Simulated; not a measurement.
Cs2PtC2 (P-3m1) from a database of computed structures, relaxed with r2SCAN. The symmetry is P-3m1 (No. 164, trigonal); a = 5.679 Å, c = 5.229 Å in the conventional setting, 29.21 Å³ an atom. Around Cs lie 6 C at 3.32–3.75 Å; around Pt lie 2 C at 1.98 Å; around C lie 1 C at 1.26 Å and 1 Pt at 1.98 Å and 6 Cs at 3.32–3.75 Å.

The axes x, y and z are those of this cell:
```
CELL_PARAMETERS angstrom
5.67943 0.00000 0.00000
-2.83971 4.91853 0.00000
0.00000 0.00000 5.22876
ATOMIC_POSITIONS crystal
Cs 0.33333 0.66667 0.27436
Cs 0.66667 0.33333 0.72564
Pt 0.00000 0.00000 0.00000
C 0.00000 0.00000 0.37918
C 0.00000 0.00000 0.62082
```

Unstrained: PBE gives an indirect gap of 1.253 eV, from L to A; the least direct gap is 1.321 eV at A. The r2SCAN gap is indirect, 1.397 eV (L to A), below the direct gap of 1.467 eV at A. With HSE06 the valence top lies at L and the conduction bottom at A, 1.977 eV higher; the smallest vertical gap, at L, is 2.051 eV. Meshes: PBE 6×6×6, r2SCAN 6×6×6, HSE06 6×6×4. Strains are changes of length per length. After each strain the atoms were relaxed again with r2SCAN in this cell and within any symmetry left, so distortions that break it or need a larger cell weren't tested; points keep the names that they have in the unstrained zone. Calculated for a static, non-magnetic cell.

**Question.** Estimate what isotropic -4.95 % on every length does to the gap.

**Answer.** PBE: the gap goes from 1.253 to 0.806 eV (-0.447 eV). r2SCAN: the gap goes from 1.397 to 0.927 eV (-0.470 eV). HSE06: the gap goes from 1.977 to 1.443 eV (-0.534 eV). The r2SCAN energy rises by 112.2 meV an atom.

Spin-orbit coupling is left out, which matters wherever the heavy atoms make up the band edges.

The meshes of the hybrids are coarse, so their gaps aren't converged to the digits shown.

Wall times with 5 atoms in the input: PBE single point (2 runs), 2.5 to 3 s each; r2SCAN single point (2 runs), 5.8 to 6.7 s each; HSE06 single point (2 runs), 2.6 to 3.1 min each. They ran on 4 threads of Arm Neoverse V1. Launch command: `dft run input.yaml --threads 4 --pin off --max-ram 4608MiB --backend cpu --events-out ev --progress --plain --runs-dir out`. This isn't a like-for-like benchmark. The hosts were shared with other jobs. The program was a development build.
